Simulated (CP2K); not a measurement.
# SbAs in CP2K: the effect of pseudo set

SbAs:

```
Sb As
1.0
     4.39571    0.00000    0.00000
     2.51574    3.60463    0.00000
     2.51574    1.31207    3.35736
Sb As
1 1
Direct
  0.77090 0.77090 0.77090
  0.22910 0.22910 0.22910
```

The cell is a database's computed one.

Alike in all runs:

```yaml
Program: CP2K 2026.2
Task: atomic charges
Functional: PBEsol
Density_cutoff: 6123 eV
k_mesh: 8 × 8 × 8
Occupations: fermi-dirac, width 0.05 eV
Spin: no spin polarisation
```

```csv
pseudo set,pressure (GPa),largest force (eV/Å)
PBE,0.6,0.37
PADE,-2.7,0.01
BLYP,?,?
SCAN,-2.0,0.12
PBE0,-0.7,0.24
```

**Question.** What does the run with pseudo set BLYP give?

**Answer.** Pressure 0.0 GPa; largest force 0.33 eV/Å.

Caveats: the potentials were made for another functional, which shifts forces and pressure; the basis of atomic orbitals isn't converged, which shifts pressures, moduli and gaps.

Timing: 5 timed runs behind this (inputs of 2 atoms) needed 18 to 19 s of wall time each (median 18 s), on one thread of Intel Xeon 6975P-C (Granite Rapids). Launch command: `OMP_NUM_THREADS=1 cp2k.psmp -i sbas_charges.inp -o sbas_charges.out`. The hosts were shared, so the times are rough.
